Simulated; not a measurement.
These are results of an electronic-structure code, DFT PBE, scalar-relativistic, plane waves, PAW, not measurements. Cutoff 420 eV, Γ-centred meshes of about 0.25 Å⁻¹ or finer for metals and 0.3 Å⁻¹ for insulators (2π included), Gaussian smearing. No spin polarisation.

All energies are static (0 K, no zero-point motion).

Two relaxed structures of ZrB:

1.

```
CELL_PARAMETERS angstrom
0.00000 2.45225 2.45225
2.45225 0.00000 2.45225
2.45225 2.45225 0.00000
ATOMIC_POSITIONS crystal
Zr 0.50000 0.50000 0.50000
B 0.00000 0.00000 0.00000
```

2.

```
CELL_PARAMETERS angstrom
1.59624 0.92159 6.30208
-1.59624 0.92159 6.30208
0.00000 -1.84318 6.30208
ATOMIC_POSITIONS crystal
Zr 0.90909 0.90909 0.90909
Zr 0.09091 0.09091 0.09091
B 0.66636 0.66636 0.66636
B 0.33364 0.33364 0.33364
```

Question: Which would you expect to be lower, and how large is the difference?

Answer: Cell 2 is lower, by 0.34 eV/atom. Cell 1 has the rock salt type, space group Fm-3m (No. 225), 14.7 Å³/atom and no gap on its mesh; cell 2 has space group R-3m (No. 166), 13.9 Å³/atom and no gap. Counting B atoms around Zr (those within 1.25 times the shortest such distance or 1.15 times the sum of covalent radii), cell 1 and cell 2 both have Zr 6. Cell 2 holds B–B nets (shortest 1.84 Å); in cell 1 the shortest B–B distance is 3.47 Å. The denser one is the lower, and pressure would at first widen the difference. Both come from trial cells of a structure search. Cell 1 has the structure into which a cell as deposited in COD relaxes.

Trial moments fell under 0.15 μB along the way in Fm-3m and R-3m; another start might hold them. With atoms moved at random, cell 2 came back. Cell 1 had no clear such test and can be a saddle point.

Wall-clock times, where recorded: PBE single point (2 runs, 2 to 4 atoms), 2.1 to 5.5 s each on one thread; PBE cell relaxation (3 runs, 2 to 4 atoms), 9.6 to 51 s each on one thread; PBE phonon run, 27 min on 3 threads. They ran on Arm Neoverse V2. Launch command of the longest: `dft run input.yaml --threads 3 --pin off --max-ram 7680MiB --backend cpu --events-out ev --progress --plain --runs-dir out`. Each time covers all that its run computed. The hosts were shared, and the program was a development build.
